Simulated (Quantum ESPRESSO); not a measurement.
**LiF (Griceite): equation of state with LDA**

LiF (Griceite):

```
CELL_PARAMETERS angstrom
0.00000 2.01400 2.01400
2.01400 0.00000 2.01400
2.01400 2.01400 0.00000
ATOMIC_POSITIONS crystal
F 0.50000 0.50000 0.50000
Li 0.00000 0.00000 0.00000
```

```
Program                     : Quantum ESPRESSO 7.5
Task                        : equation of state
Functional                  : LDA
Potentials or basis         : GBRV 1.5 LDA
Cutoff                      : 612 eV
Density cutoff              : 4898 eV
k mesh                      : 11 × 11 × 11
Occupations                 : fermi-dirac, width 0.05 eV
Spin                        : no spin polarisation
Form of the LDA correlation : PZ81
Mixing beta                 : 0.5
Most SCF iterations         : 120
SCF threshold               : 4e-10 Ry
```

```
Equilibrium volume : 7.49 Å³/atom (rough: see the caveat)
Bulk modulus       : 87 GPa (rough)
```

Energy against volume, from the lowest point:
```csv
volume (Å³/atom),energy (meV/atom)
7.679,0.00
7.842,2.97
8.006,7.39
8.169,13.18
8.333,20.17
8.496,28.24
8.659,37.22
```

All runs of the series together: 22 s on 2 threads of Intel(R) Xeon(R) 6975P-C (Granite Rapids), on a shared host.

Caveat: the minimum lies near or beyond the end of the volumes run.
